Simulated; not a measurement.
How the vibrations of NbRh3 change with volume

All numbers below come from DFT PBEsol, scalar-relativistic, plane waves, PAW. Plane waves to 420 eV; Γ-centred k mesh 12×12×12; Fermi-Dirac smearing of 0.15 eV. No spin polarisation. Phonons by linear response, acoustic sum rule imposed.

Relaxed structure:
```yaml
crystal:
  lattice:
    - [3.84714, 0.00000, 0.00000]
    - [0.00000, 3.84714, 0.00000]
    - [0.00000, 0.00000, 3.84714]
  atoms:
    - { symbol: Nb, position: [0.00000, 0.00000, 0.00000] }
    - { symbol: Rh, position: [0.00000, 0.50000, 0.50000] }
    - { symbol: Rh, position: [0.50000, 0.00000, 0.50000] }
    - { symbol: Rh, position: [0.50000, 0.50000, 0.00000] }
```

In a metal, frequencies depend on the k mesh and the smearing, soft modes most. Some empty bands missed the eigensolver's threshold.

Linear response on a 2×2×2 q mesh; q in fractions of the reciprocal vectors.

Problem. Give the frequencies (cm⁻¹) at the three volumes and the mode Grüneisen parameters.

Solution.
```csv
q,0.98 V,V,1.02 V,γ,degeneracy
0.00 0.00 0.00,164,154,143,3.40,3
0.00 0.00 0.00,184,175,166,2.48,3
0.00 0.00 0.00,231,219,208,2.63,3
0.00 0.00 -0.50,145,139,133,2.07,2
0.00 0.00 -0.50,151,145,139,2.06,2
0.00 0.00 -0.50,183,172,160,3.31,2
0.00 0.00 -0.50,190,182,173,2.32,1
0.00 0.00 -0.50,203,194,186,2.22,1
0.00 0.00 -0.50,217,210,202,1.83,1
0.00 0.00 -0.50,232,221,211,2.33,2
0.00 0.00 -0.50,236,227,218,2.02,1
0.00 -0.50 -0.50,141,135,130,2.02,1
0.00 -0.50 -0.50,157,152,147,1.63,2
0.00 -0.50 -0.50,168,163,158,1.50,1
0.00 -0.50 -0.50,183,174,166,2.50,2
0.00 -0.50 -0.50,192,184,177,2.12,1
0.00 -0.50 -0.50,198,190,182,2.10,1
0.00 -0.50 -0.50,210,198,186,3.05,2
0.00 -0.50 -0.50,232,221,210,2.41,1
0.00 -0.50 -0.50,254,243,233,2.21,1
-0.50 -0.50 -0.50,117,110,104,2.90,3
-0.50 -0.50 -0.50,130,124,119,2.32,3
-0.50 -0.50 -0.50,153,148,143,1.62,2
-0.50 -0.50 -0.50,219,205,192,3.31,3
-0.50 -0.50 -0.50,272,259,247,2.40,1
```

Problem. What pressures hold the two strained cells, and what bulk modulus follows?

Solution. 5.93 GPa at 0.98 V and -5.28 GPa at 1.02 V, so B = −dP/d ln V ≈ 280 GPa.

Wall times, where recorded: PBEsol single point (2 runs, 4 atoms), 6.1 to 6.7 s each; PBEsol cell relaxation (4 atoms), 27 s; PBEsol phonon run (3 runs), 15 to 17 min each. They ran on 2 threads (processor not recorded). The times give a sense of scale, and aren't a controlled comparison. The program was a development build.
